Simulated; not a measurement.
# Structures of BRu: which is lowest?

Plane-wave DFT with scalar-relativistic PAW potentials, cutoff 420 eV, Γ-centred meshes chosen by cell and gap, Gaussian smearing with energies taken to zero width. Every cell was relaxed (cell and atoms) in a run of its own, within the symmetry of its start. Functional: PBEsol.

Relaxed structures (starts from databases or built by putting these elements on another compound's sites):
A. Pm-3m, 2 atoms in the computed cell, a = 2.671 Å; sites (symmetry × multiplicity) B m-3m × 1, Ru m-3m × 1; start: built
B. Fm-3m, 2 atoms in the computed cell, a = 4.336 Å; sites (symmetry × multiplicity) Ru m-3m × 4, B m-3m × 4; start: built

Problem. Rank them by energy. Could pressure change the order?

Solution.
| structure | group | E − E(lowest) (meV/atom) | V (Å³/atom) | gap on mesh (eV) |
| --- | --- | --- | --- | --- |
| A | Pm-3m | 0.0 | 9.53 | 0.00 |
| B | Fm-3m | 108 | 10.19 | 0.00 |

A is lowest, 108 meV/atom under B. The lowest is also the densest of these, so pressure wouldn't bring one of the others in at first order. Other structures may lie lower than all of these, and vibrations aren't counted.

Of two timed runs behind this (PBEsol cell relaxation; inputs of 2 atoms), the shorter needed 6.8 s of wall time and the longer 13 s, on one thread of Arm Neoverse V2 (where recorded). Some hosts were shared, and the program was a development build.
